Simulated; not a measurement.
**Time and memory for SiC2N4**

```yaml
crystal:
  lattice:
    - [6.684378, 0.0, 0.0]
    - [0.0, 6.684378, 0.0]
    - [0.0, 0.0, 6.684378]
  atoms:
    - { symbol: Si, position: [0.5, 0.5, 0.5] }
    - { symbol: Si, position: [0.0, 0.0, 0.0] }
    - { symbol: C, position: [0.75, 0.25, 0.25] }
    - { symbol: C, position: [0.25, 0.25, 0.75] }
    - { symbol: C, position: [0.75, 0.75, 0.75] }
    - { symbol: C, position: [0.25, 0.75, 0.25] }
    - { symbol: "N", position: [0.145541, 0.854459, 0.145541] }
    - { symbol: "N", position: [0.645541, 0.645541, 0.645541] }
    - { symbol: "N", position: [0.854459, 0.854459, 0.854459] }
    - { symbol: "N", position: [0.354459, 0.645541, 0.354459] }
    - { symbol: "N", position: [0.354459, 0.354459, 0.645541] }
    - { symbol: "N", position: [0.645541, 0.354459, 0.354459] }
    - { symbol: "N", position: [0.145541, 0.145541, 0.854459] }
    - { symbol: "N", position: [0.854459, 0.145541, 0.145541] }
kpoints:
  mp_grid: { grid: [4, 4, 4] }
scf:
  occupations: { method: fermi_dirac, width: 0.02 }
hamiltonian:
  xc: r2scan
  pseudopotentials: { kind: paw, frozen_core: stored }
output:
  forces: true
  stress: true
  populations: true
  efg: { quadrupole_moments_barn: { "N": 0.02044 } }
```

```sh
dft run input.yaml --threads 1 --pin off --max-ram 3072MiB --backend cpu --events-out ev --progress --plain --runs-dir out
```

It runs on 1 thread of AMD EPYC 9R45 (Zen 5) (x86_64; 16 cores open to the job, memory cap 3.0 GiB, no GPU), a shared host with a load of 0.2 a core.

Q: How much time and memory should be set aside?

A: About 7.7 s of wall time (7.6 s of CPU time) and 1.1 GiB. The run holds 64 valence electrons in 46 bands, about 7521 plane waves a k-point and 10 irreducible k-points, and took 7 SCF iterations. Times on a shared host vary by tens of per cent.
